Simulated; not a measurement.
The system is TaF3.

```
Ta F
1.0
     3.90120    0.00000    0.00000
     0.00000    3.90120    0.00000
     0.00000    0.00000    3.90120
Ta F
1 3
Direct
  0.00000 0.00000 0.00000
  0.00000 0.00000 0.50000
  0.00000 0.50000 0.00000
  0.50000 0.00000 0.00000
```

| Item | Value |
| --- | --- |
| Program | unnamed code |
| Task | single point |
| Functional | PBE |
| Potentials or basis | all-electron LAPW, scalar-relativistic |
| Cutoff | 505 eV (chosen from the basis error) |
| Basis error allowed | 0.001 eV/atom |
| k mesh | 7 × 7 × 7 |
| Occupations | fermi-dirac, width 0.05 eV |
| Spin | no spin polarisation |

On this cell: pressure 25.7 GPa; largest force zero by symmetry; band gap on the k mesh none (metal or under the smearing width).

The same run follows on a disturbed copy (atoms moved at random, drawn with an rms of 0.05 Å):

```
Ta F
1.0
     3.90120    0.00000    0.00000
     0.00000    3.90120    0.00000
     0.00000    0.00000    3.90120
Ta F
1 3
Cartesian
  -0.0453 -0.0278 -0.0058
  -0.0072 -0.0423 1.9754
  -0.0153 1.9769 0.0355
  1.9171 -0.0592 0.0301
```

Task: What does the disturbed cell give?

Result: The energy (extrapolated to zero smearing) moves by +20.3 meV/atom; pressure 26.2 GPa; largest force 2.274 eV/Å; band gap on the k mesh none (metal or under the smearing width).

Forces in eV/Å, atoms in the order of the input:
```
Ta   0.588  1.790  1.273
F   -0.108  0.066 -1.066
F   -0.086 -1.966 -0.108
F   -0.394  0.109 -0.099
```

Stress tensor (GPa, compression positive):
```
25.77 -0.06 -0.20
-0.06 26.83 -0.14
-0.20 -0.14 26.07
```

Caveats: so large a pressure means that the cell lies far from this level's equilibrium, or that cutoff or potentials fall short (some runs).

Of two timed runs behind this (PBE single point; inputs of 4 atoms), the shorter took 25 s of wall time and the longer 4.4 min, on 2 threads of Intel Xeon Platinum 8375C (Ice Lake). Launch command: `dft run input.yaml --threads 2 --pin off --max-ram 6144MiB --backend cpu --events-out ev --progress --plain --runs-dir out`. The hosts were shared, and the program was a development build.
